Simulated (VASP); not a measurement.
P2W:

```
CELL_PARAMETERS angstrom
1.57616 -5.56771 0.00000
1.57616 5.56771 0.00000
0.00000 0.00000 4.95605
ATOMIC_POSITIONS crystal
P 0.57014 0.42986 0.11716
P 0.42986 0.57014 0.61716
P 0.70292 0.29708 0.79951
P 0.29708 0.70292 0.29951
W 0.90691 0.09309 0.00033
W 0.09309 0.90691 0.50033
```

Base run:

| Quantity | Value |
| --- | --- |
| Program | VASP 6.6.1 |
| Functional | PBE |
| Potentials or basis | VASP PAW PBE potentials, release 64 (P, W_sv) |
| Cutoff | 520 eV |
| k mesh | 12 × 12 × 8 |
| Occupations | methfessel-paxton, width 0.1 eV |
| Spin | no spin polarisation |

Its results: pressure 5.5 GPa; largest force 0.138 eV/Å.

**Question.** After a change of settings the same cell gave: pressure 3.4 GPa; largest force 0.389 eV/Å. Which change was it?
A. functional from PBE to LDA; potentials or basis from VASP PAW PBE potentials, release 64 (P, W_sv) to VASP PAW LDA potentials, release 64 (P, W_sv)
B. functional from PBE to r2SCAN
C. spin from no spin polarisation to spin-orbit coupling, no magnetisation

**Answer.** B.

Caveats: the PAW data sets were made with another functional, which shifts forces and pressure a little (some runs).

Wall-clock times with 6 atoms in the input: LDA band structure, 2.2 min; PBE band structure, 2.6 min; r2SCAN band structure, 12 min; PBE band structure with spin-orbit coupling, 23 min. They ran on 4 MPI ranks of Intel Xeon 6975P-C (Granite Rapids). The times give a sense of scale, and aren't a controlled comparison. The hosts were shared with other jobs, which can slow a run.
